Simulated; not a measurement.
# A series in volume scale on CdTe

All results are calculated. Free energy against uniform scaling of the volume at fixed shape and fractions; periodic cell, basis, potentials, k mesh and filling as listed.

The cell before it is scaled or strained (space group P3_121, No. 152):
```
cell vectors (Å)
   4.6240     0.0000     0.0000
  -2.3120     4.0045     0.0000
   0.0000     0.0000    10.5001
atoms (fractions of the cell vectors)
Cd  0.50612  0.00000  0.33333
Cd  0.00000  0.50612  0.66667
Cd  0.49388  0.49388  0.00000
Te  0.50264  0.00000  0.83333
Te  0.00000  0.50264  0.16667
Te  0.49736  0.49736  0.50000
```

Settings of every row: functional r2SCAN; dispersion none; potentials PAW; wave cutoff 500 eV; density cutoff 2000 eV; k mesh 6x6x2; k shift 0x0x0; occupations fixed; smearing width 0 eV; spin none.

Limits: coarse k mesh, up to 40 meV an atom off; no spin-orbit coupling, which can matter with elements this heavy; the cell comes from a prototype or a list of computed structures and needn't be the stable phase.

| row | volume scale | V (Å³/atom) | pressure (GPa) | energy above lowest point (meV/atom) |
| --- | --- | --- | --- | --- |
| 1 | 0.9 | 29.164 | 4.13 | 27.6 |
| 2 | 0.925 | 29.974 | 2.48 | 11 |
| 3 | 0.95 | 30.784 | 1.05 | 2.1 |
| 4 | 0.975 | 31.595 | -0.18 | 0 |
| 5 | 1 | 32.405 | -1.24 | 3.6 |
| 6 | 1.025 | 33.215 | -2.16 | 12.3 |
| 7 | 1.05 | 34.025 | ? | ? |
| 8 | 1.075 | 34.835 | -3.64 | 42 |
| 9 | 1.1 | 35.645 | -4.22 | 61.9 |

Question: what pressure and energy above lowest point should row 7 give?

Worked fit of pressure. Take u = (V_r/V)^(2/3) − 1 with V_r = 32 Å³ an atom, which is twice the finite (Eulerian) strain; such expansions in the strain, on which the Birch-Murnaghan equation of state is built, carry the rest volume and the bulk modulus. The shown rows have u = 0.06382, 0.04457, 0.02616, 0.00853, -0.00835, -0.02454, -0.05502, -0.06939. Least squares give pressure = −0.731 + 62.96 × u + 195 × u² + 185 × u³ GPa; a parabola predicts inner rows, each left out in turn, worse (root mean square 0.014 against 0.0043 GPa). All shown rows lie on it to the printed digit. The pressure vanishes at u = 0.0112, or V = 31.47 Å³ an atom, and there the bulk modulus at fixed shape and fractions is B = −V dP/dV = (2/3)(1 + u) dP/du = 45.4 GPa. Letting shape and atoms relax would as a rule lower it, by much in layered, chain or molecular crystals. The withheld row has u = -0.04008, so the fit gives −0.731 + 62.96 × (-0.04008) + 195 × (-0.04008)² + 185 × (-0.04008)³ = -2.95 GPa.

The calculation gave -2.95 GPa. The fit meets it to the printed digit.

Worked fit of energy above lowest point. Take u = (V_r/V)^(2/3) − 1 with V_r = 32 Å³ an atom, which is twice the finite (Eulerian) strain; such expansions in the strain, on which the Birch-Murnaghan equation of state is built, carry the rest volume and the bulk modulus. The shown rows have u = 0.06382, 0.04457, 0.02616, 0.00853, -0.00835, -0.02454, -0.05502, -0.06939. Least squares give energy above lowest point = 1.13 − 218.6 × u + 9709 × u² + 3394 × u³ meV/atom; a parabola predicts inner rows, each left out in turn, worse (root mean square 0.24 against 0.034 meV/atom). All shown rows lie on it to the printed digit. Its lowest point lies at u = 0.0112, or V = 31.47 Å³ an atom, and the curvature there gives the bulk modulus at fixed shape and fractions, B = (4/9)(1 + u)² E″(u)/V = 45.5 GPa. Letting shape and atoms relax would as a rule lower it, by much in layered, chain or molecular crystals. The withheld row has u = -0.04008, so the fit gives 1.13 − 218.6 × (-0.04008) + 9709 × (-0.04008)² + 3394 × (-0.04008)³ = 25.3 meV/atom.

The calculation gave 25.3 meV/atom. The fit meets it to the printed digit.

Timing: 9 timed runs behind this (inputs of 6 atoms) took 23 to 30 s of wall time each (median 28 s), on one thread of Arm Neoverse V1. The hosts were shared, and the program was a development build.
